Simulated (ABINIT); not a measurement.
IrPt:

```
Pt Ir
1.0
     1.39242    0.80392    4.49970
    -1.39242    0.80392    4.49970
     0.00000   -1.60783    4.49970
Pt Ir
1 1
Cartesian
  0.0000 0.0000 6.7495
  0.0000 0.0000 0.0000
```

The cell comes from a database or a generator and needn't be the stable form of this composition.

- Program: ABINIT 10.8.3 (patched build)
- Task: relaxation of cell and atoms
- Functional: LDA
- Potentials or basis: JTH PAW LDA v2.0
- Cutoff: 435 eV
- k mesh: 8 × 8 × 8
- Occupations: fermi-dirac, width 0.05 eV
- Spin: no spin polarisation

At the start: pressure -16.9 GPa; volume 15.11 Å³/atom.

Question: How do energy, volume and symmetry change on relaxing?

Answer: Over 7 steps the energy falls by 46.8 meV/atom and the volume is 14.30 Å³/atom (-5.4 %); space group R-3m (No. 166, to 0.05 Å).

Step by step:
| step | energy change (eV) | largest force (eV/Å) | pressure (GPa) | volume (Å³) |
| --- | --- | --- | --- | --- |
| 1 | 0.0000 | 0.0000 | -16.94 | 30.22 |
| 2 | -0.0916 | 0.0000 | -0.96 | 28.68 |
| 3 | -0.0928 | 0.0000 | 0.21 | 28.59 |
| 4 | -0.0935 | 0.0000 | 0.39 | 28.57 |
| 5 | -0.0936 | 0.0000 | 0.10 | 28.59 |
| 6 | -0.0936 | 0.0000 | 0.01 | 28.60 |
| 7 | -0.0936 | 0.0000 | 0.00 | 28.60 |

Final structure:
```cif
data_structure
_symmetry_space_group_name_H-M 'P 1'
_symmetry_Int_Tables_number 1
_cell_length_a 4.7241
_cell_length_b 4.7241
_cell_length_c 4.7241
_cell_angle_alpha 33.497
_cell_angle_beta 33.497
_cell_angle_gamma 33.497
_cell_volume 28.60
loop_
_atom_site_label
_atom_site_type_symbol
_atom_site_fract_x
_atom_site_fract_y
_atom_site_fract_z
_atom_site_occupancy
Pt1 Pt 0.50000 0.50000 0.50000 1
Ir1 Ir 0.00000 0.00000 0.00000 1
```

Run time: the LDA cell relaxation behind this (2 atoms in its input) took 7.3 min on one thread of Arm Neoverse V2. Launch command: `abinit run.abi > log 2>&1`. The host was shared, so the time is rough.
